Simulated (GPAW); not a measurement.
# SnSe (Fm-3m) in GPAW: a series of runs

The runs below take SnSe through relaxation of cell and atoms, with RPBE, revPBE, PBEsol+D3(BJ), PBEsol+D4, RPBE+D3(BJ).

Everything below comes from runs of GPAW 26.7.0. Logs are shortened: lines on timing, memory, paths and dates and some standing lists are left out, and cuts for length are marked. The log counts tension as positive stress, the text compression.

### Step 1. Starting point

It takes space group Fm-3m (No. 225, cubic). The conventional cell has a = 6.020 Å, b = 6.020 Å, c = 6.020 Å, α = 90.00°, β = 90.00°, γ = 90.00°. Around Sn (site symmetry m-3m) lie 6 Se at 3.01 Å. Se (site symmetry m-3m) is surrounded by 6 Sn at 3.01 Å.

Measurements of this composition are mostly on another form, of space group No. 62.

### Step 2. Relaxation of cell and atoms, RPBE

Contents of run.py:

```python
from ase import Atoms
from ase.filters import FrechetCellFilter
from ase.io import write
from ase.optimize import BFGS
from gpaw import GPAW, PW

atoms = Atoms(['Sn', 'Se'],
              cell=[[0.0, 3.01, 3.01],
                    [3.01, 0.0, 3.01],
                    [3.01, 3.01, 0.0]],
              scaled_positions=[[0.0, 0.0, 0.0],
                                [0.5, 0.5, 0.5]],
              pbc=True)

calc = GPAW(mode=PW(600),
            xc='RPBE',
            kpts={'size': (8, 8, 8), 'gamma': True},
            occupations={'name': 'fermi-dirac', 'width': 0.05},
            nbands=19,
            convergence={'density': 1e-05, 'forces': 0.0001},
            maxiter=150,
            txt='gpaw.txt')
atoms.calc = calc
opt = BFGS(FrechetCellFilter(atoms), trajectory='relax.traj', logfile='-')
done = opt.run(fmax=0.05, steps=60)
calc.write('gs.gpw')
write('result.traj', atoms)
print('Converged:', done)
print('Cell:', atoms.cell.cellpar().round(4))
print('Volume:', round(atoms.get_volume(), 4))
print(atoms.get_scaled_positions().round(5))
```

Potentials or basis: the program's PAW data sets (release 1.2.1) made for this functional, pw.

Started as:

```sh
> OMP_NUM_THREADS=1 python run.py
```

gpaw.txt:

```text
__  _  _
 | _ |_)|_||  |
 |__||  | ||/\| - 26.7.0

Input parameters:
  mode=PW(ecut=600.0),
  convergence={'density': 1e-05, 'forces': 0.0001},
  kpts=MonkhorstPack(size=(8, 8, 8), gamma=True),
  maxiter=150,
  nbands=19,
  occupations=Occupations(name='fermi-dirac', width=0.05),
  xc=XC(name='RPBE')

Diagonalizing LCAO Hamiltonian
Converting LCAO to pw mode

                Se

       Sn

Atoms  # Å, Bohr magnetons
|   | symbol |        x |        y |        z |    initial magnetic moments |
|---|--------|----------|----------|----------|-----------------------------|
| 0 |     Sn | 0.000000 | 0.000000 | 0.000000 | ( 0.0000,  0.0000,  0.0000) |
| 1 |     Se | 3.010000 | 3.010000 | 3.010000 | ( 0.0000,  0.0000,  0.0000) |

Unit cell  # Å
| periodic |        x |        y |        z |  lengths |    angles |
|----------|----------|----------|----------|----------|-----------|
|      yes | 0.000000 | 3.010000 | 3.010000 | 4.256783 | 60.000000 |
|      yes | 3.010000 | 0.000000 | 3.010000 | 4.256783 | 60.000000 |
|      yes | 3.010000 | 3.010000 | 0.000000 | 4.256783 | 60.000000 |

Number of symmetries: 48
Symmetry operations  # r_c * U_cc + t_c -> r_c
|    | kind |            matrix            |
|----|------|------------------------------|
|  0 |  σ   |  1, 0, 0,  1, 0,-1,  1,-1, 0 |
|  1 |  C2  |  1, 0, 0,  1,-1, 0,  1, 0,-1 |
|  2 |  E   |  1, 0, 0,  0, 1, 0,  0, 0, 1 |
|  3 |  σ   |  1, 0, 0,  0, 0, 1,  0, 1, 0 |
|  4 |  C4  |  1, 0,-1,  1, 0, 0,  1,-1, 0 |
|  5 |  S6  |  1, 0,-1,  1,-1, 0,  1, 0, 0 |
|  6 |  σ   |  1, 0,-1,  0, 1,-1,  0, 0,-1 |
|  7 |  C3  |  1, 0,-1,  0, 0,-1,  0, 1,-1 |
|  8 |  S6  |  1,-1, 0,  1, 0, 0,  1, 0,-1 |
[... 173 lines left out ...]
SCF iterations
|iter     | |      energy | eigst |  dens |force |
|---------|-|-------------|-------|-------|------|
|iter:   1| |   -7.840900 | -0.22 |       |      |
|iter:   2| |   -7.805031 | -2.40 | -1.31 |      |
|iter:   3| |   -7.692615 | -2.31 | -1.35 |      |
|iter:   4| |   -7.696280 | -3.91 | -1.95 |      |
|iter:   5| |   -7.697492c| -4.40 | -2.35 |      |
|iter:   6| |   -7.697525c| -5.76 | -3.22 |      |
|iter:   7| |   -7.697529c| -6.83 | -3.78 |      |
|iter:   8| |   -7.697529c| -7.96c| -4.53 |      |
|iter:   9| |   -7.697529c| -8.11c| -5.23c|      |
|iter:  10| |   -7.697529c| -8.89c| -5.76c|-23.17c|

Converged in 10 steps
Energy contributions relative to reference atoms: (reference = -234129.504907)
[... 44 lines left out ...]
Stress tensor  # eV/Ang^3
|         x |         y |         z |
|-----------|-----------|-----------|
| -0.014955 |  0.000000 |  0.000000 |
|  0.000000 | -0.014955 | -0.000000 |
|  0.000000 | -0.000000 | -0.014955 |

Forces  # eV/Ang
|        x |       y |       z |
|----------|---------|---------|
| -0.00000 | 0.00000 | 0.00000 |  # Sn   0
|  0.00000 | 0.00000 | 0.00000 |  # Se   1

Interpolating wave functions to new cell

                Se

       Sn

Atoms  # Å, Bohr magnetons
|   | symbol |         x |        y |        z |    initial magnetic moments |
|---|--------|-----------|----------|----------|-----------------------------|
| 0 |     Sn | -0.000000 | 0.000000 | 0.000000 | ( 0.0000,  0.0000,  0.0000) |
| 1 |     Se |  3.018781 | 3.018781 | 3.018781 | ( 0.0000,  0.0000,  0.0000) |

Unit cell  # Å
| periodic |         x |        y |         z |  lengths |    angles |
|----------|-----------|----------|-----------|----------|-----------|
|      yes | -0.000000 | 3.018781 |  3.018781 | 4.269202 | 60.000000 |
|      yes |  3.018781 | 0.000000 |  3.018781 | 4.269202 | 60.000000 |
|      yes |  3.018781 | 3.018781 | -0.000000 | 4.269202 | 60.000000 |

Number of symmetries: 48
Symmetry operations  # r_c * U_cc + t_c -> r_c
|    | kind |            matrix            |
|----|------|------------------------------|
|  0 |  σ   |  1, 0, 0,  1, 0,-1,  1,-1, 0 |
|  1 |  C2  |  1, 0, 0,  1,-1, 0,  1, 0,-1 |
|  2 |  E   |  1, 0, 0,  0, 1, 0,  0, 0, 1 |
|  3 |  σ   |  1, 0, 0,  0, 0, 1,  0, 1, 0 |
|  4 |  C4  |  1, 0,-1,  1, 0, 0,  1,-1, 0 |
|  5 |  S6  |  1, 0,-1,  1,-1, 0,  1, 0, 0 |
|  6 |  σ   |  1, 0,-1,  0, 1,-1,  0, 0,-1 |
|  7 |  C3  |  1, 0,-1,  0, 0,-1,  0, 1,-1 |
|  8 |  S6  |  1,-1, 0,  1, 0, 0,  1, 0,-1 |
[... 173 lines left out ...]
SCF iterations
|iter     | |      energy | eigst |  dens |force |
|---------|-|-------------|-------|-------|------|
|iter:   1| |   -7.707790 | -2.21 |       |      |
|iter:   2| |   -7.707183 | -4.30 | -2.25 |      |
|iter:   3| |   -7.704071c| -4.25 | -2.29 |      |
|iter:   4| |   -7.704015c| -5.18 | -3.07 |      |
|iter:   5| |   -7.704022c| -5.79 | -3.50 |      |
|iter:   6| |   -7.704025c| -6.41 | -3.90 |      |
|iter:   7| |   -7.704025c| -7.69c| -4.65 |      |
|iter:   8| |   -7.704026c| -8.06c| -5.34c|      |
|iter:   9| |   -7.704026c| -8.62c| -5.95c|-23.33c|

Converged in 9 steps
Energy contributions relative to reference atoms: (reference = -234129.504907)
[... 44 lines left out ...]
Stress tensor  # eV/Ang^3
|         x |         y |         z |
|-----------|-----------|-----------|
| -0.012059 |  0.000000 |  0.000000 |
|  0.000000 | -0.012059 |  0.000000 |
|  0.000000 |  0.000000 | -0.012059 |

Forces  # eV/Ang
|       x |        y |        z |
|---------|----------|----------|
| 0.00000 | -0.00000 | -0.00000 |  # Sn   0
| 0.00000 |  0.00000 |  0.00000 |  # Se   1

Interpolating wave functions to new cell

                Se

       Sn

Atoms  # Å, Bohr magnetons
|   | symbol |         x |        y |        z |    initial magnetic moments |
|---|--------|-----------|----------|----------|-----------------------------|
| 0 |     Sn | -0.000000 | 0.000000 | 0.000000 | ( 0.0000,  0.0000,  0.0000) |
| 1 |     Se |  3.057364 | 3.057364 | 3.057364 | ( 0.0000,  0.0000,  0.0000) |

Unit cell  # Å
| periodic |         x |         y |         z |  lengths |    angles |
|----------|-----------|-----------|-----------|----------|-----------|
|      yes | -0.000000 |  3.057364 |  3.057364 | 4.323765 | 60.000000 |
|      yes |  3.057364 | -0.000000 |  3.057364 | 4.323765 | 60.000000 |
|      yes |  3.057364 |  3.057364 | -0.000000 | 4.323765 | 60.000000 |

Number of symmetries: 48
Symmetry operations  # r_c * U_cc + t_c -> r_c
|    | kind |            matrix            |
|----|------|------------------------------|
|  0 |  σ   |  1, 0, 0,  1, 0,-1,  1,-1, 0 |
|  1 |  C2  |  1, 0, 0,  1,-1, 0,  1, 0,-1 |
|  2 |  E   |  1, 0, 0,  0, 1, 0,  0, 0, 1 |
|  3 |  σ   |  1, 0, 0,  0, 0, 1,  0, 1, 0 |
|  4 |  C4  |  1, 0,-1,  1, 0, 0,  1,-1, 0 |
|  5 |  S6  |  1, 0,-1,  1,-1, 0,  1, 0, 0 |
|  6 |  σ   |  1, 0,-1,  0, 1,-1,  0, 0,-1 |
|  7 |  C3  |  1, 0,-1,  0, 0,-1,  0, 1,-1 |
|  8 |  S6  |  1,-1, 0,  1, 0, 0,  1, 0,-1 |
[... 233 lines left out ...]
Stress tensor  # eV/Ang^3
|         x |         y |         z |
|-----------|-----------|-----------|
| -0.000615 | -0.000000 |  0.000000 |
| -0.000000 | -0.000615 |  0.000000 |
|  0.000000 |  0.000000 | -0.000615 |

Forces  # eV/Ang
|        x |        y |        z |
|----------|----------|----------|
|  0.00000 | -0.00000 | -0.00000 |  # Sn   0
| -0.00000 |  0.00000 |  0.00000 |  # Se   1

# Writing to gs.gpw (mode='')
```

It took 50 s on 1 thread of Arm Neoverse V1, shared host; peak memory 0.2 GiB.

Results:

```yaml
Free_energy: -7.7174 eV
Relaxed_volume: 28.58 Å³/atom
Relaxed_cell: a = 4.324 Å, b = 4.324 Å, c = 4.324 Å, α = 60.00°, β = 60.00°, γ = 60.00°
Space_group_after_relaxing_to_0.05_Å: Fm-3m (No. 225)
Energy_gained_by_relaxing: 9.9 meV/atom
Ionic_steps: 3
Pressure_after_relaxing: 0.1 GPa
Band_gap_on_the_k_mesh: 0.35 eV, direct
```

Step by step:
| step | energy change (eV) | largest force (eV/Å) | pressure (GPa) | volume (Å³) |
| --- | --- | --- | --- | --- |
| 1 | 0.0000 | 0.0000 | 2.40 | 54.54 |
| 2 | -0.0065 | 0.0000 | 1.93 | 55.02 |
| 3 | -0.0197 | 0.0000 | 0.10 | 57.16 |

Final structure:
```
Sn Se
1.0
     0.00000    3.05736    3.05736
     3.05736    0.00000    3.05736
     3.05736    3.05736    0.00000
Sn Se
1 1
Direct
  0.00000 0.00000 0.00000
  0.50000 0.50000 0.50000
```

Caveat: the real-space grid changes only in steps as the cell moves; spin-orbit coupling is left out, which moves the levels of the heavy elements. A k mesh can miss the band edges.

### Step 3. Relaxation of cell and atoms, revPBE, target pressure 10 GPa, at which the enthalpy is minimised

Contents of run.py:

```python
from ase.filters import FrechetCellFilter
from ase.io import read, write
from ase.optimize import BFGS
from ase.units import GPa
from gpaw import GPAW, PW

atoms = read('POSCAR')

calc = GPAW(mode=PW(600),
            xc='revPBE',
            kpts={'size': (8, 8, 8), 'gamma': True},
            occupations={'name': 'fermi-dirac', 'width': 0.05},
            nbands=19,
            convergence={'density': 1e-05, 'forces': 0.0001},
            maxiter=150,
            txt='gpaw.txt')
atoms.calc = calc
opt = BFGS(FrechetCellFilter(atoms, scalar_pressure=10 * GPa), trajectory='relax.traj', logfile='-')
done = opt.run(fmax=0.02, steps=100)
calc.write('gs.gpw')
write('result.traj', atoms)
print('Converged:', done)
print('Cell:', atoms.cell.cellpar().round(4))
print('Volume:', round(atoms.get_volume(), 4))
print(atoms.get_scaled_positions().round(5))
```

Contents of POSCAR:

```
SnSe
1.0
    0.0000000000      3.0100000000      3.0100000000
    3.0100000000      0.0000000000      3.0100000000
    3.0100000000      3.0100000000      0.0000000000
Sn Se
1 1
Direct
    0.0000000000      0.0000000000      0.0000000000
    0.5000000000      0.5000000000      0.5000000000
```

Potentials or basis: the program's PAW data sets (release 1.2.1) made for this functional, pw.

Started as:

```sh
> OMP_NUM_THREADS=1 python run.py
```

Wall time 71 s (1 thread of Arm Neoverse V1, shared host); peak memory 0.22 GiB.

Results (log left out):

- Free energy: -7.5856 eV
- Relaxed volume: 24.26 Å³/atom
- Relaxed cell: a = 4.094 Å, b = 4.094 Å, c = 4.094 Å, α = 60.00°, β = 60.00°, γ = 60.00°
- Space group after relaxing (to 0.05 Å): Fm-3m (No. 225)
- Energy change on relaxing (the enthalpy is what falls): +104.4 meV/atom
- Ionic steps: 4
- Pressure after relaxing: 9.9 GPa
- Band gap on the k mesh: 0.72 eV, indirect (least direct gap 0.91 eV)

The path:
```csv
step,energy change (eV),largest force (eV/Å),pressure (GPa),volume (Å³)
1,0.0000,0.0000,1.94,54.54
2,0.0273,0.0000,3.61,52.96
3,0.2423,0.0000,10.86,48.01
4,0.2088,0.0000,9.93,48.53
```

Final structure:
```
CELL_PARAMETERS angstrom
0.00000 2.89504 2.89504
2.89504 0.00000 2.89504
2.89504 2.89504 0.00000
ATOMIC_POSITIONS crystal
Sn 0.00000 0.00000 0.00000
Se 0.50000 0.50000 0.50000
```

Levels at points of the mesh, in eV from the valence-band top:
```csv
k point,band 6,band 7,band 8,band 9,band 10,band 11,band 12,band 13,band 14,band 15
"(0.00, 0.00, 0.00)",-14.77,-4.64,-2.62,-2.62,-2.62,4.73,4.73,4.73,5.66,5.66
"(0.50, 0.50, 0.00)",-13.15,-6.38,-6.05,-4.29,-4.29,2.57,6.00,6.00,6.72,10.75
"(0.50, 0.50, 0.50)",-13.56,-8.74,-2.34,-2.34,-0.12,1.03,1.11,1.11,8.56,10.33
```

Caveat: the real-space grid changes only in steps as the cell moves; spin-orbit coupling is left out, which moves the levels of the heavy elements. A k mesh can miss the band edges.

(Continued in part 2 of 2.)
